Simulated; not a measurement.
Crystal: SbAs.

```
CELL_PARAMETERS angstrom
2.03271 1.17359 3.71659
-2.03271 1.17359 3.71659
0.00000 -2.34718 3.71659
ATOMIC_POSITIONS crystal
Sb 0.77090 0.77090 0.77090
As 0.22910 0.22910 0.22910
```

The cell is a database's computed one.

Base run:

| Property | Result |
| --- | --- |
| Program | unnamed code |
| Functional | PBE |
| Potentials or basis | built-in PAW |
| Cutoff | 420 eV (not typed: the program's choice for these potentials) |
| k mesh | 6 × 6 × 6 |
| Occupations | fermi-dirac, width 0.05 eV |
| Spin | spin-orbit coupling, no magnetisation |

Its results: band gap on the k mesh none (metal or under the smearing width); pressure 1.1 GPa; largest force 0.109 eV/Å.

Problem. The run is repeated on the same cell with these changes: functional from PBE to LDA. What comes out?

Solution. Band gap on the k mesh none (metal or under the smearing width); pressure -3.1 GPa; largest force 0.054 eV/Å.

LDA binds more tightly than PBE, so the same cell stands under less pressure.

Caveats: the PAW data sets come from PBE, with cores solved anew for the run's functional, which leaves a small shift of forces and pressure (some runs).

Wall times with 2 atoms in the input: LDA band structure with spin-orbit coupling, 20 s; PBE band structure with spin-orbit coupling, 21 s. They ran on 2 threads of Intel Xeon Platinum 8259CL (Skylake/Cascade Lake). This isn't a like-for-like benchmark. The hosts were shared, and the program was a development build.
